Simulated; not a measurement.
Epitaxial strain in Al2Pt: moduli and critical thickness

Computed with DFT PBEsol, scalar-relativistic, plane waves, PAW. Run with 420 eV cutoff, 8×8×6 k-mesh, Gaussian smearing of 0.10 eV, no spin polarisation.

Reference structure (relaxed):

```yaml
crystal:
  lattice:
    - [2.94826, 2.94826, 0.00000]
    - [-2.94826, 2.94826, 0.00000]
    - [0.00000, 0.00000, 5.89651]
  atoms:
    - { symbol: Al, position: [0.00000, 0.50000, 0.75000] }
    - { symbol: Al, position: [0.50000, 0.00000, 0.75000] }
    - { symbol: Al, position: [0.50000, 0.00000, 0.25000] }
    - { symbol: Al, position: [0.00000, 0.50000, 0.25000] }
    - { symbol: Pt, position: [0.00000, 0.00000, 0.00000] }
    - { symbol: Pt, position: [0.50000, 0.50000, 0.50000] }
```

The a-b plane is strained alike in both directions, as on a substrate, while c and the atoms relax within the symmetry that the strain leaves. Stress is positive in compression; energies are free energies at the smearing used, per atom. In a metal the modulus and the response of c depend on the k mesh and the smearing, and in simple metals such as Al they can be off by tens of per cent.

Spin–orbit coupling is left out, which can shift energies with elements as heavy as these.

| strain (%) | c (Å) | σ in plane (GPa) | ΔE (meV/atom) |
| --- | --- | --- | --- |
| -4.5 | 6.2741 | 6.37 | 31.56 |
| -3.0 | 6.1388 | 4.39 | 14.25 |
| -1.5 | 6.0145 | 2.23 | 3.36 |
| +0.0 | 5.8965 | 0.02 | 0.00 |
| +1.5 | 5.7845 | -2.16 | 3.22 |
| +3.0 | 5.6942 | -4.77 | 14.24 |
| +4.5 | 5.6099 | -7.22 | 33.24 |

Q: Get the biaxial modulus twice, from the stresses and from the energies of the innermost pair.

A: From stress: M = −Δσ/Δε = (2.23 − (-2.16)) / 0.030 = 147 GPa. Two in-plane directions each store σε/2, so the energy density is Mε²: M = (mean ΔE)/(V ε²) = 3.29 meV / (17.085 Å³ × 0.015²) × 0.16022 GPa Å³/meV = 137 GPa. The two differ by 7 %: energies of a few meV carry noise.

Q: How well does Mε², with M from the stresses, predict the outermost points?

A: 31.7 meV predicted against 31.6 computed at -4.5 %; 31.7 meV predicted against 33.2 computed at +4.5 %. The departures hold terms beyond second order and the noise of the energies.

Q: How does c respond, and up to what thickness can a film with 1 % or 2 % misfit stay coherent on a thick substrate?

A: c answers with ε_c = −1.30 ε. In an isotropic solid that ratio is 2ν/(1 − ν), so ν = r/(2 + r) = 0.39. A film of thickness h stores Mε²h per area, 14.7 mJ/m² per nm at 1 %. The Matthews–Blakeslee balance for pure edge misfit dislocations, h = b/(8πf(1 + ν)) × (ln(h/b) + 1), with b taken as the in-plane vector a = 4.17 Å, solved by iteration, gives 3.8 nm at f = 1 % and 1.2 nm at 2 %. This is an isotropic estimate in which the moduli cancel; the real Burgers vector, glide system, anisotropy and slow kinetics can shift it by a factor of a few, mostly upward.

Wall time of the runs with 6 atoms in the input, where recorded: PBEsol single point, 10 s; PBEsol cell relaxation (6 runs), 39 to 73 s each. They ran on one thread of Arm Neoverse V1. Launch command: `dft run input.yaml --threads 1 --pin off --max-ram 2560MiB --backend cpu --events-out ev --progress --plain --runs-dir out`. This isn't a like-for-like benchmark. The hosts were shared, so the times are rough. The program was a development build.
